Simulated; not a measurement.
Two inputs for NaLiMg14O15

This input was run with an electronic-structure code:

```yaml
crystal:
  lattice:
    - [4.281588, 0.0, 0.0]
    - [0.0, 8.624171, 0.0]
    - [0.0, 0.0, 8.531761]
  atoms:
    - { symbol: Na, position: [0.0, 0.5, 0.503558] }
    - { symbol: Li, position: [0.0, 0.0, 0.977567] }
    - { symbol: Mg, position: [0.0, 0.5, 0.997998] }
    - { symbol: Mg, position: [0.0, 0.0, 0.52223] }
    - { symbol: Mg, position: [0.5, 0.245204, 0.001107] }
    - { symbol: Mg, position: [0.5, 0.754796, 0.001107] }
    - { symbol: Mg, position: [0.5, 0.252719, 0.49877] }
    - { symbol: Mg, position: [0.5, 0.747281, 0.49877] }
    - { symbol: Mg, position: [0.5, 0.0, 0.245677] }
    - { symbol: Mg, position: [0.5, 0.5, 0.251954] }
    - { symbol: Mg, position: [0.5, 0.0, 0.761079] }
    - { symbol: Mg, position: [0.5, 0.5, 0.74781] }
    - { symbol: Mg, position: [0.0, 0.273278, 0.24838] }
    - { symbol: Mg, position: [0.0, 0.726722, 0.24838] }
    - { symbol: Mg, position: [0.0, 0.250643, 0.755656] }
    - { symbol: Mg, position: [0.0, 0.749357, 0.755656] }
    - { symbol: O, position: [0.0, 0.5, 0.237176] }
    - { symbol: O, position: [0.0, 0.0, 0.751687] }
    - { symbol: O, position: [0.0, 0.5, 0.763412] }
    - { symbol: O, position: [0.5, 0.241144, 0.249666] }
    - { symbol: O, position: [0.5, 0.758856, 0.249666] }
    - { symbol: O, position: [0.5, 0.246834, 0.748886] }
    - { symbol: O, position: [0.5, 0.753166, 0.748886] }
    - { symbol: O, position: [0.5, 0.0, 0.01132] }
    - { symbol: O, position: [0.5, 0.5, 0.003067] }
    - { symbol: O, position: [0.5, 0.0, 0.487134] }
    - { symbol: O, position: [0.5, 0.5, 0.496537] }
    - { symbol: O, position: [0.0, 0.248006, 0.007573] }
    - { symbol: O, position: [0.0, 0.751994, 0.007573] }
    - { symbol: O, position: [0.0, 0.227743, 0.485859] }
    - { symbol: O, position: [0.0, 0.772257, 0.485859] }
kpoints:
  mp_grid: { grid: [5, 3, 3] }
scf:
  occupations: { method: fermi_dirac, width: 0.02 }
  n_extra_bands: 1
hamiltonian:
  xc: pbesol
  pseudopotentials: { kind: paw }
output:
  forces: true
  stress: true
  populations: true
  efg:
    quadrupole_moments_barn: { Na: 0.104, Li: -0.0401, Mg: 0.1994, O: -0.02558 }
    contact_densities: true
```

It converged. Of its output the block on the nuclei alone is shown, without the SCF iterations, energies, forces and stress (one atom of each set, the first 14 sets):

```
--- PAW observables at the nuclei: V_zz in 10²¹ V/m², potentials from the cell's mean, atoms counted from 1 ---
  atom   1  Na V_zz =    -2.150363   η = 0.6927   by run symmetry: allowed   C_q = -5.4075 MHz
            electrostatic potential = -981.742751 V   contact ρ = 5877.439506 e/Å³
  atom   2  Li V_zz =    +0.110745   η = 0.2922   by run symmetry: allowed   C_q = -0.1074 MHz
            electrostatic potential = -170.391305 V   contact ρ = 93.030103 e/Å³
  atom   3  Mg V_zz =    -1.681101   η = 0.3055   by run symmetry: allowed   C_q = -8.1054 MHz
            electrostatic potential = -1103.656214 V   contact ρ = 7762.272661 e/Å³
  atom   4  Mg V_zz =    -2.439291   η = 0.0212   by run symmetry: allowed   C_q = -11.7610 MHz
            electrostatic potential = -1103.303743 V   contact ρ = 7762.943255 e/Å³
  atom   5  Mg V_zz =    +0.239883   η = 0.6885   by run symmetry: allowed   C_q = +1.1566 MHz
            electrostatic potential = -1103.079703 V   contact ρ = 7761.890558 e/Å³
  atom   7  Mg V_zz =    -0.153901   η = 0.0335   by run symmetry: allowed   C_q = -0.7420 MHz
            electrostatic potential = -1103.029291 V   contact ρ = 7761.884648 e/Å³
  atom   9  Mg V_zz =    +5.432970   η = 0.2702   by run symmetry: allowed   C_q = +26.1949 MHz
            electrostatic potential = -1101.905590 V   contact ρ = 7762.916419 e/Å³
  atom  10  Mg V_zz =    +1.505771   η = 0.8818   by run symmetry: allowed   C_q = +7.2600 MHz
            electrostatic potential = -1102.769338 V   contact ρ = 7762.020369 e/Å³
  atom  11  Mg V_zz =    +0.859388   η = 0.1854   by run symmetry: allowed   C_q = +4.1435 MHz
            electrostatic potential = -1102.681439 V   contact ρ = 7761.883437 e/Å³
  atom  12  Mg V_zz =    +0.627404   η = 0.1781   by run symmetry: allowed   C_q = +3.0250 MHz
            electrostatic potential = -1103.039742 V   contact ρ = 7761.829617 e/Å³
  atom  13  Mg V_zz =    -1.582534   η = 0.2091   by run symmetry: allowed   C_q = -7.6301 MHz
            electrostatic potential = -1102.741396 V   contact ρ = 7762.591884 e/Å³
  atom  15  Mg V_zz =    +0.712243   η = 0.0183   by run symmetry: allowed   C_q = +3.4341 MHz
            electrostatic potential = -1102.703833 V   contact ρ = 7761.824313 e/Å³
  atom  17  O  V_zz =    -2.537211   η = 0.5882   by run symmetry: allowed   C_q = +1.5693 MHz
            electrostatic potential = -622.536340 V   contact ρ = 2141.294343 e/Å³
  atom  18  O  V_zz =    -2.007150   η = 0.3265   by run symmetry: allowed   C_q = +1.2415 MHz
            electrostatic potential = -622.448001 V   contact ρ = 2141.618696 e/Å³
```

(1) Can these gradients be trusted, and how do they compare with a run on standard settings?

## Answers

(1) As results of these settings, within the limits told below. Against the standard input the change is `scf.n_extra_bands`: not typed → 1; `hamiltonian.xc`: pbe → pbesol. A site carries the number of its first atom; V_zz in 10²¹ V/m².

```json
{"site": "Na", "atom": "1", "V_zz standard": "-2.22", "η standard": "0.70", "V_zz here": "-2.15", "η here": "0.69"}
{"site": "Mg3", "atom": "3", "V_zz standard": "-1.77", "η standard": "0.30", "V_zz here": "-1.68", "η here": "0.31"}
{"site": "Mg4", "atom": "4", "V_zz standard": "-2.55", "η standard": "0.02", "V_zz here": "-2.44", "η here": "0.02"}
{"site": "Mg7", "atom": "7", "V_zz standard": "-0.16", "η standard": "0.13", "V_zz here": "-0.15", "η here": "0.03"}
{"site": "Mg9", "atom": "9", "V_zz standard": "5.71", "η standard": "0.27", "V_zz here": "5.43", "η here": "0.27"}
{"site": "Mg12", "atom": "12", "V_zz standard": "0.65", "η standard": "0.19", "V_zz here": "0.63", "η here": "0.18"}
{"site": "Mg13", "atom": "13", "V_zz standard": "-1.66", "η standard": "0.22", "V_zz here": "-1.58", "η here": "0.21"}
{"site": "Mg15", "atom": "15", "V_zz standard": "0.76", "η standard": "0.01", "V_zz here": "0.71", "η here": "0.02"}
{"site": "O17", "atom": "17", "V_zz standard": "-2.59", "η standard": "0.57", "V_zz here": "-2.54", "η here": "0.59"}
{"site": "O18", "atom": "18", "V_zz standard": "-2.02", "η standard": "0.33", "V_zz here": "-2.01", "η here": "0.33"}
{"site": "O24", "atom": "24", "V_zz standard": "1.82", "η standard": "0.58", "V_zz here": "1.77", "η here": "0.58"}
{"site": "O27", "atom": "27", "V_zz standard": "-5.11", "η standard": "0.09", "V_zz here": "-5.01", "η here": "0.09"}
```

The largest change of V_zz is on Mg9, from 5.71 to 5.43. In per cent, |V_zz| changes by -3 on Na, -7 to -4 on Mg, -3 to -1 on O (all sites that start above 0.5). The table leaves out 11 of the 23 sites, with |V_zz| up to 3.09; their tensors move by 0.08 at most along any direction. The statements above cover all sites. Its pressure is -4 GPa, against 0 GPa in the reference run. SCF iterations: 8 and 10.

On the reference run: With these PAW files V_zz is typically within 2 to 3 % of all-electron values, but misses above 10 % occur on Li.

Cost: of two timed runs behind this (inputs of 31 atoms), the shorter needed 39 s of wall time and the longer 45 s, on one thread of Intel Xeon 6975P-C (Granite Rapids). Launch command: `dft run input.yaml --threads 1 --pin off --max-ram 2560MiB --backend cpu --events-out ev --progress --plain --runs-dir out`. The hosts were shared with other jobs. The program was a development build.
